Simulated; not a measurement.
Runs of the program on Sn2Ir. Symmetry: Fm-3m, No. 225, cubic system. The conventional cell has a = 6.338 Å, b = 6.338 Å, c = 6.338 Å, α = 90.00°, β = 90.00°, γ = 90.00°. Around Ir (site symmetry m-3m) lie 8 Sn at 2.74 Å. Sn (site symmetry -43m) has 4 Ir at 2.74 Å as nearest neighbours.

```tsv
task	level	cutoff (eV)	basis error allowed	V0 of scaled cells (Å³/atom)	B0 (GPa)
equation of state	r2SCAN	-	0.002 eV/atom	(a)	133
equation of state	LDA	-	0.002 eV/atom	20.81	134
equation of state	PBEsol	-	0.001 eV/atom	21.25	127
equation of state	PBEsol	-	0.002 eV/atom	21.25	127
```

Alike in all rows: potentials or basis all-electron LAPW, scalar-relativistic; no spin polarisation; cell as given; k mesh 7 × 7 × 7; smearing fermi-dirac 0.05 eV.

Question: Estimate the missing entries.

Answer: (a) 21.46.

Not every run made on this cell is shown here.

Cost: 4 timed runs behind this (inputs of 3 atoms) took 53 to 77 s of wall time each, on 2 threads of Arm Neoverse V1 or Arm Neoverse V2. The hosts were shared, and the program was a development build.
